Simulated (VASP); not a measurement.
Input of a VASP 6.6.1 run:

INCAR

```
  PREC = Accurate
  ENCUT = 520
  EDIFF = 1E-7
  ISMEAR = -1
  SIGMA = 0.05
  LREAL = F
  LASPH = T
  NELM = 100
  ALGO = Normal
  ISIF = 2
  LWAVE = F
  LCHARG = T
  GGA = PE
  LELF = T
  LVHAR = T
  NBANDS = 29
```

Contents of KPOINTS:

```
Automatic mesh
0
Gamma
  7 7 7
```

POSCAR

```
LaGaO3
1.0
    3.9134560000      0.0000000000      0.0000000000
    0.0000000000      3.9134560000      0.0000000000
    0.0000000000      0.0000000000      3.9134560000
La Ga O
1 1 3
Direct
    0.5000000000      0.5000000000      0.5000000000
    0.0000000000      0.0000000000      0.0000000000
    0.5000000000      0.0000000000      0.0000000000
    0.0000000000      0.0000000000      0.5000000000
    0.0000000000      0.5000000000      0.0000000000
```

Potentials or basis: VASP PAW PBE potentials, release 64 (La, Ga_d, O).

Launch:

```bash
$ cat potpaw_PBE.64/La/POTCAR potpaw_PBE.64/Ga_d/POTCAR potpaw_PBE.64/O/POTCAR > POTCAR
$ mpirun -np 1 vasp_std > vasp.out
```

(1) Estimate the pressure.

(2) Estimate the band gap on the k mesh.

## Answers

(1) 0.4 GPa.

(2) 3.42 eV, indirect (least direct gap 3.62 eV).

Caveat: spin-orbit coupling is left out, which moves the levels of the heavy elements; an odd mesh through Γ misses points on the zone boundary, where band edges often lie.

Time and hardware: the PBE single point behind this (5 atoms in its input) took 39 s (wall time) on one MPI rank of Intel Xeon Platinum 8488C (Sapphire Rapids). The host was shared, so the time is rough.
